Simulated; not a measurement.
Crystal: SiO2.

```xyz
9
Lattice="4.9150 0.0000 0.0000 -2.4575 4.2565 0.0000 0.0000 0.0000 5.4313" Properties=species:S:1:pos:R:3 pbc="T T T"
Si    2.3047    0.0000    1.8104
Si   -1.1523    1.9959    3.6209
Si    1.3051    2.2606    0.0000
O     2.7648    2.4969    4.7892
O     3.2374    0.6137    2.9788
O     1.3702    1.1459    1.1683
O    -1.0873    3.1105    2.4525
O     0.7800    3.6428    0.6421
O     0.3073    1.7596    4.2630
```

The cell comes from a database or a generator and needn't be the stable form of this composition.

Base run:

- Program: an electronic-structure code
- Functional: PBEsol
- Potentials or basis: built-in PAW
- Cutoff: 420 eV (not typed: the program's choice for these potentials)
- k mesh: 6 × 6 × 5
- Occupations: fermi-dirac, width 0.05 eV
- Spin: no spin polarisation

Its results: band gap on the k mesh 5.83 eV, indirect (least direct gap 6.13 eV); pressure 2.6 GPa; largest force 0.180 eV/Å.

The run is repeated on the same cell with these changes: functional from PBEsol to PBE; cutoff from 420 eV (not typed: the program's choice for these potentials) to 800 eV. What comes out?

Band gap on the k mesh 5.95 eV, indirect (least direct gap 6.25 eV); pressure 5.5 GPa; largest force 0.284 eV/Å.

PBE binds less tightly than PBEsol, so the same cell stands under more pressure.

Caveats: the PAW data sets come from PBE, with cores solved anew for the run's functional, which leaves a small shift of forces and pressure (some runs); odd divisions of the mesh miss points on the zone boundary, where band edges often lie, so the gap on the mesh can be too wide (some runs).

Wall time of the runs with 9 atoms in the input: PBE single point, 5.4 s; PBEsol band structure, 21 s. They ran on 4 threads of Arm Neoverse V1. Launch command: `dft run input.yaml --threads 4 --pin off --max-ram 11264MiB --backend cpu --events-out ev --progress --plain --runs-dir out`. The times give a sense of scale, and aren't a controlled comparison. The hosts were shared with other jobs. The program was a development build.
